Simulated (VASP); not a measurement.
# ZnO (P6_3/mmc) in VASP: a series of runs

One crystal, ZnO, is run at these levels: optPBE-vdW, PBEsol; tasks: relaxation of the atoms, single point.

All numbers are computed with VASP 6.6.1; they aren't measurements. Logs are shortened: lines on timing, memory, paths and dates and some standing lists are left out, and cuts for length are marked.

### Step 1. The undisturbed crystal

Symmetry: P6_3/mmc, No. 194, hexagonal system. The conventional cell has a = 3.288 Å, b = 3.288 Å, c = 7.130 Å, α = 90.00°, β = 90.00°, γ = 120.00°. Zn (site symmetry -6m2) has 3 O at 1.90 Å as nearest neighbours. O (site symmetry -6m2) is surrounded by 3 Zn at 1.90 Å.

Measurements of this composition are mostly on another form, of space group No. 186.

### Step 2. Relaxation of the atoms, optPBE-vdW (atoms moved at random, drawn with an rms of 0.05 Å)

Contents of INCAR:

```
SYSTEM = ZnO
PREC     = Accurate       ! precision mode
ENCUT    = 520            ! plane-wave cutoff, eV
EDIFF    = 1E-6           ! SCF threshold, eV
ISMEAR   = -1             ! smearing method
SIGMA    = 0.05           ! smearing width, eV
LREAL    = .False.        ! projectors in reciprocal space
LASPH    = .True.         ! aspherical terms in the spheres
NELM     = 60             ! most SCF steps
ALGO     = Fast           ! electronic algorithm
ISIF     = 2              ! what is computed and relaxed
LWAVE    = .False.        ! write WAVECAR
LCHARG   = .False.        ! write CHGCAR
GGA      = OR             ! functional
LUSE_VDW = .True.       
AGGAC    = 0.0          
IBRION   = 2              ! ionic algorithm
NSW      = 60             ! ionic steps
EDIFFG   = -0.02          ! ionic threshold
```

Contents of KPOINTS:

```
Automatic mesh
0
Gamma
  9 9 4
  0 0 0
```

Contents of POSCAR:

```
ZnO
1.0
    3.2879671587      0.0000000000      0.0000000000
   -1.6439835793      2.8474630862      0.0000000000
    0.0000000000      0.0000000000      7.1304413500
Zn O
2 2
Direct
   -0.0054250000     -0.0009420000      0.2488150000
    0.0148570000      0.0060570000      0.7507020000
    0.6531650000      0.3244440000      0.7507780000
    0.3282860000      0.6674240000      0.2466270000
```

Potentials or basis: VASP PAW PBE potentials, release 54 (Zn, O).

Started as:

```console
cat potpaw_PBE.54/Zn/POTCAR potpaw_PBE.54/O/POTCAR > POTCAR
mpirun -np 1 vasp_std > vasp.out
```

OUTCAR:

```text
SYSTEM = ZnO
   PREC = Accurate
   ENCUT = 520
   EDIFF = 1E-6
   ISMEAR = -1
   LREAL = .False.
   LASPH = .True.
   NELM = 60
   ISIF = 2
   GGA = OR
   IBRION = 2
   NSW = 60
   EDIFFG = -0.02

 ion  position               nearest neighbor table
   1  0.995  0.999  0.249-   4 1.89   4 1.90   4 1.90
   2  0.015  0.006  0.751-   3 1.82   3 1.94   3 1.94
   3  0.653  0.324  0.751-   2 1.82   2 1.94   2 1.94
   4  0.328  0.667  0.247-   1 1.89   1 1.90   1 1.90

  LATTYP: Found a hexagonal cell.
 ALAT       =     3.2879671587
 C/A-ratio  =     2.1686473757

  Lattice vectors:

 A1 = (   3.2879671587,   0.0000000000,   0.0000000000)
 A2 = (  -1.6439835793,   2.8474630862,   0.0000000000)
 A3 = (   0.0000000000,   0.0000000000,   7.1304413500)

Analysis of symmetry for initial positions (statically):
=====================================================================
 Subroutine PRICEL returns:
 Original cell was already a primitive cell.

 Routine SETGRP: Setting up the symmetry group for a
 hexagonal supercell.

 Subroutine GETGRP returns: Found  1 space group operations
 (whereof  1 operations were pure point group operations)
 out of a pool of 24 trial point group operations.

The static configuration has the point symmetry C_1 .

Analysis of symmetry for dynamics (positions and initial velocities):
=====================================================================
 Subroutine PRICEL returns:
 Original cell was already a primitive cell.

 Routine SETGRP: Setting up the symmetry group for a
 hexagonal supercell.

 Subroutine GETGRP returns: Found  1 space group operations
 (whereof  1 operations were pure point group operations)
 out of a pool of 24 trial point group operations.

The dynamic configuration has the point symmetry C_1 .

 Subroutine INISYM returns: Found  1 space group operations
 (whereof  1 operations are pure point group operations),
 and found     1 'primitive' translations

----------------------------------------------------------------------------------------

                                     Primitive cell

  volume of cell :      66.7578

  direct lattice vectors                    reciprocal lattice vectors
     3.287967159  0.000000000  0.000000000     0.304139291  0.175594901  0.000000000
    -1.643983579  2.847463086  0.000000000     0.000000000  0.351189803  0.000000000
[... 95 lines left out ...]
   ISIF   =      2    stress and relaxation
   ISYM   =      2    0-nonsym 1-usesym 2-fastsym
   POTIM  = 0.5000    time-step for ionic-motion
   TEBEG  =    0.0;   TEEND  =   0.0 temperature during run
   PSTRESS=    0.0 pullay stress
   NELECT =      36.0000    total number of electrons
   NUPDOWN=      -1.0000    fix difference up-down
   EMIN   =  10.00;   EMAX   =-10.00  energy-range for DOS
   EFERMI =   0.00;   METHOD = LEGACY
   ISMEAR =    -1;   SIGMA  =   0.05  broadening in eV -4-tet -1-fermi 0-gaus
   EFERMI_NEDOS =   21; number of points for ismear=-14 and -15
   IALGO  =     68    algorithm
   IMIX   =      4    mixing-type and parameters
     AMIX     =   0.40;   BMIX     =  1.00
     AMIX_MAG =   1.60;   BMIX_MAG =  1.00
  volume/ion in A,a.u.               =      16.69       112.63
  Fermi-wavevector in a.u.,A,eV,Ry     =   1.332524  2.518105 24.158775  1.775620
  Thomas-Fermi vector in A             =   2.461452
   LORBIT       =      0    0 simple, 1 ext, 2 COOP (PROOUT), +10 PAW based schemes
   GGA     = OR    functional components
   LHFCALC =     F    Hartree Fock is set to
   AEXX    =    0.0000 exact exchange contribution
   IVDW_NL    =     1    kernel type
   BPARAM     = 6.3000
   IVDW    =     0    specifies the selected vdW correction
   LEPSILON=     F    determine dielectric tensor
   LRPA    =     F    only Hartree local field effects (RPA)
 conjugate gradient relaxation of ions
 non-spin polarized calculation
 RMM-DIIS sequential band-by-band and
  energy-cutoff  :      520.00
  volume of cell :       66.76
 maximum number of plane-waves:      1824
   NGX = 13   NGY = 13   NGZ = 27

--------------------------------------- Ionic step        1  -------------------------------------------

 number of electron      36.0000006 magnetization

 Free energy of the ion-electron system (eV)
  ---------------------------------------------------
  ext. energy  EPLUGINS =         0.00000000
  ---------------------------------------------------
  free energy    TOTEN  =        -6.95529905 eV

  energy without entropy =       -6.95529265  energy(sigma->0) =       -6.95529585

------------------------ aborting loop because EDIFF is reached ----------------------------------------

  FORCE on cell =-STRESS in cart. coord.  units (eV):
  Direction    XX          YY          ZZ          XY          YZ          ZX
  --------------------------------------------------------------------------------------
  -------------------------------------------------------------------------------------
  Total        1.3509867     -0.0047172     -0.4800429      0.9994121      0.0008044     -0.0007751
  in kB       32.4234828     -0.1132131    -11.5209583     23.9857451      0.0193064     -0.0186023
  external PRESSURE =       6.9297705 kB  Pullay stress =       0.0000000 kB
[... 227 lines left out ...]
--------------------------------------- Ionic step        7  -------------------------------------------

 number of electron      36.0000017 magnetization

 Free energy of the ion-electron system (eV)
  ---------------------------------------------------
  ext. energy  EPLUGINS =         0.00000000
  ---------------------------------------------------
  free energy    TOTEN  =        -7.00257978 eV

  energy without entropy =       -7.00257529  energy(sigma->0) =       -7.00257753

 E-fermi :  -0.4079     XC(G=0):  -9.0054

 val. band max:       -0.9039219127   @ k =   0.0000   0.0000   0.0000
 cond. band min:      -0.0478541091   @ k =   0.0000   0.0000   0.0000
 fundamental gap:      0.8560678037
 Fermi energy:        -0.4078607614

 k-point     1 :       0.0000    0.0000    0.0000
  band No.  band energies     occupation
      1     -18.2915      2.00000
      2     -18.2104      2.00000
      3      -7.0075      2.00000
      4      -7.0065      2.00000
      5      -6.9928      2.00000
      6      -6.9923      2.00000
[... 589 lines left out ...]
     21       6.1435      0.00000
     22       7.5581      0.00000

 [... further k-points ...]

------------------------ aborting loop because EDIFF is reached ----------------------------------------

  FORCE on cell =-STRESS in cart. coord.  units (eV):
  Direction    XX          YY          ZZ          XY          YZ          ZX
  --------------------------------------------------------------------------------------
  -------------------------------------------------------------------------------------
  Total        0.4705916      0.4867428     -0.4448059      0.0229182      0.0000720     -0.0006907
  in kB       11.2941299     11.6817570    -10.6752776      0.5500341      0.0017287     -0.0165771
  external PRESSURE =       4.1002031 kB  Pullay stress =       0.0000000 kB
[... 23 lines left out ...]
  energy  without entropy=       -7.0025752918  energy(sigma->0) =       -7.00257753

Total vdW correction in eV:      7.8959080

 reached required accuracy - stopping structural energy minimisation
```

OSZICAR:

```text
N       E                     dE             d eps       ncg     rms          rms(c)
DAV:   1     0.303468489622E+03    0.30347E+03   -0.18651E+04  7172   0.213E+03
DAV:   2     0.234316257313E+02   -0.28004E+03   -0.26737E+03  8038   0.421E+02
[... 53 lines left out ...]
   6 F= -.70025251E+01 E0= -.70025228E+01  d E =-.907275E-04
       N       E                     dE             d eps       ncg     rms          rms(c)
DAV:   1    -0.700253988140E+01   -0.14859E-04   -0.25978E-02  7220   0.126E+00    0.179E-02
RMM:   2    -0.700257822739E+01   -0.38346E-04   -0.44900E-04  7172   0.185E-01    0.853E-03
RMM:   3    -0.700258023669E+01   -0.20093E-05   -0.53527E-05  7166   0.630E-02    0.722E-03
RMM:   4    -0.700257977697E+01    0.45972E-06   -0.49251E-06  5674   0.202E-02
   7 F= -.70025798E+01 E0= -.70025775E+01  d E =-.547035E-04
```

It took 11 min on 1 thread of Intel Xeon Platinum 8488C (Sapphire Rapids), shared host; peak memory 0.53 GiB.

What came out:

| Property | Result |
| --- | --- |
| Free energy | -7.0026 eV |
| Energy gained by relaxing | 11.8 meV/atom |
| Ionic steps | 7 |
| Pressure after relaxing | 0.4 GPa |
| Largest force after relaxing | 0.018 eV/Å |
| Band gap on the k mesh | 0.86 eV, direct |

Forces in eV/Å, atoms in the order of the input:
```
Zn   0.002 -0.005 -0.009
Zn  -0.010  0.002 -0.002
O    0.011 -0.002 -0.006
O   -0.003  0.005  0.018
```

Stress tensor (GPa, compression positive):
```
 1.13  0.06  0.00
 0.06  1.17  0.00
 0.00  0.00 -1.07
```

The path:
| step | energy change (eV) | largest force (eV/Å) | pressure (GPa) |
| --- | --- | --- | --- |
| 1 | 0.0000 | 1.2494 | 0.69 |
| 2 | -0.0380 | 0.4478 | 0.51 |
| 3 | -0.0471 | 0.0295 | 0.40 |
| 4 | -0.0471 | 0.0290 | 0.43 |
| 5 | -0.0472 | 0.0246 | 0.41 |
| 6 | -0.0472 | 0.0222 | 0.42 |
| 7 | -0.0473 | 0.0184 | 0.41 |

Final structure:
```cif
data_structure
_symmetry_space_group_name_H-M 'P 1'
_symmetry_Int_Tables_number 1
_cell_length_a 3.2880
_cell_length_b 3.2880
_cell_length_c 7.1304
_cell_angle_alpha 90.000
_cell_angle_beta 90.000
_cell_angle_gamma 120.000
_cell_volume 66.76
loop_
_atom_site_label
_atom_site_type_symbol
_atom_site_fract_x
_atom_site_fract_y
_atom_site_fract_z
_atom_site_occupancy
Zn1 Zn 0.99472 0.99997 0.24834 1
Zn2 Zn 0.00085 0.99856 0.75082 1
O1 O 0.66726 0.33196 0.75052 1
O2 O 0.32806 0.66649 0.24724 1
```

Caveat: the PAW data sets were made with another functional, which shifts forces and pressure a little; an odd mesh through Γ misses points on the zone boundary, where band edges often lie.

### Step 3. Single point, PBEsol (grid = ENCUT=650 dk=0.35 cell=2x2x2 ISMEAR=0 SIGMA=0.05 LREAL=Auto EDIFF=1e-07)

Contents of INCAR:

```
PREC = Accurate
ENCUT = 650
EDIFF = 1E-7
ISMEAR = 0
SIGMA = 0.05
LREAL = Auto
LASPH = True
NELM = 120
ALGO = Fast
ISIF = 2
LWAVE = False
LCHARG = False
GGA = PS
NBANDS = 154
```

Contents of KPOINTS:

```
Automatic mesh
0
Gamma
  4 4 2
```

Contents of POSCAR:

```
ZnO
1.0
    6.5759343174      0.0000000000      0.0000000000
   -3.2879671586      5.6949261724      0.0000000000
    0.0000000000      0.0000000000     14.2608827000
Zn O
16 16
Direct
    0.0000000000      0.0000000000      0.1250000000
    0.0000000000      0.0000000000      0.6250000000
    0.0000000000      0.5000000000      0.1250000000
    0.0000000000      0.5000000000      0.6250000000
    0.5000000000      0.0000000000      0.1250000000
    0.5000000000      0.0000000000      0.6250000000
    0.5000000000      0.5000000000      0.1250000000
    0.5000000000      0.5000000000      0.6250000000
    0.0000000000      0.0000000000      0.3750000000
    0.0000000000      0.0000000000      0.8750000000
    0.0000000000      0.5000000000      0.3750000000
    0.0000000000      0.5000000000      0.8750000000
    0.5000000000      0.0000000000      0.3750000000
    0.5000000000      0.0000000000      0.8750000000
    0.5000000000      0.5000000000      0.3750000000
    0.5000000000      0.5000000000      0.8750000000
    0.3333333334      0.1666666666      0.3750000000
    0.3333333334      0.1666666666      0.8750000000
    0.3333333334      0.6666666666      0.3750000000
    0.3333333334      0.6666666666      0.8750000000
    0.8333333333      0.1666666666      0.3750000000
    0.8333333333      0.1666666666      0.8750000000
    0.8333333333      0.6666666666      0.3750000000
    0.8333333333      0.6666666666      0.8750000000
    0.1666666666      0.3333333334      0.1250000000
    0.1666666666      0.3333333334      0.6250000000
    0.1666666666      0.8333333333      0.1250000000
    0.1666666666      0.8333333333      0.6250000000
    0.6666666666      0.3333333334      0.1250000000
    0.6666666666      0.3333333334      0.6250000000
    0.6666666666      0.8333333333      0.1250000000
    0.6666666666      0.8333333333      0.6250000000
```

Potentials or basis: VASP PAW PBE potentials, release 64 (Zn, O).

Started as:

```console
cat potpaw_PBE.64/Zn/POTCAR potpaw_PBE.64/O/POTCAR > POTCAR
mpirun -np 1 vasp_std > vasp.out
```

Wall time 24 min (1 thread of Intel Xeon 6975P-C (Granite Rapids), shared host); peak memory 1.1 GiB.

It converged, with:

| Quantity | Value |
| --- | --- |
| Free energy | -146.2108 eV |
| Pressure | -4.0 GPa |
| Band gap on the k mesh | 0.75 eV |

Stress tensor (GPa, compression positive):
```
-5.51  0.00  0.00
 0.00 -5.51  0.00
 0.00  0.00 -1.01
```

Levels at points of the mesh, in eV from the valence-band top:
| k point | band 142 | band 143 | band 144 | band 145 | band 146 | band 147 |
| --- | --- | --- | --- | --- | --- | --- |
| (0.00, 0.00, 0.00) | 0.00 | 0.00 | 0.00 | 0.75 | 1.88 | 1.88 |
| (0.50, 0.00, 0.00) | -0.86 | -0.75 | -0.75 | 3.00 | 3.00 | 3.64 |
| (0.00, 0.00, 0.50) | 0.00 | 0.00 | 0.00 | 1.10 | 1.10 | 2.75 |
| (0.50, 0.00, 0.50) | -0.78 | -0.78 | -0.78 | 3.17 | 3.17 | 3.17 |

Caveat: the PAW data sets were made with another functional, which shifts forces and pressure a little.

### Step 4. Single point, PBEsol (grid = ENCUT=400 dk=0.45 cell=2x2x2 ISMEAR=0 SIGMA=0.05 LREAL=Auto EDIFF=1e-06)

INCAR: that of step 3 with these lines changed.

```diff
@@ -1,4 +1,4 @@
 PREC = Accurate
-ENCUT = 650
-EDIFF = 1E-7
+ENCUT = 400
+EDIFF = 1E-6
 ISMEAR = 0
```

Contents of KPOINTS:

```
Automatic mesh
0
Gamma
  3 3 1
```

POSCAR is that of step 3.

Started as:

```console
cat potpaw_PBE.64/Zn/POTCAR potpaw_PBE.64/O/POTCAR > POTCAR
mpirun -np 1 vasp_std > vasp.out
```

Wall time 3.7 min (1 thread of Intel Xeon 6975P-C (Granite Rapids), shared host); peak memory 0.53 GiB.

The run converged, but some of its settings lie outside the range that counts as converged, so its numbers aren't taken as properties of the crystal.

What came out:

- Free energy: -146.3374 eV
- Band gap on the k mesh: 0.75 eV

Caveat: the k mesh is coarse (spacing up to 0.44 Å⁻¹), so the values aren't converged; the cutoff is under 1.25 times the usual one of these potentials, so pressure, stress and relaxed cells hold a basis-set (Pulay) error; the PAW data sets were made with another functional, which shifts forces and pressure a little.
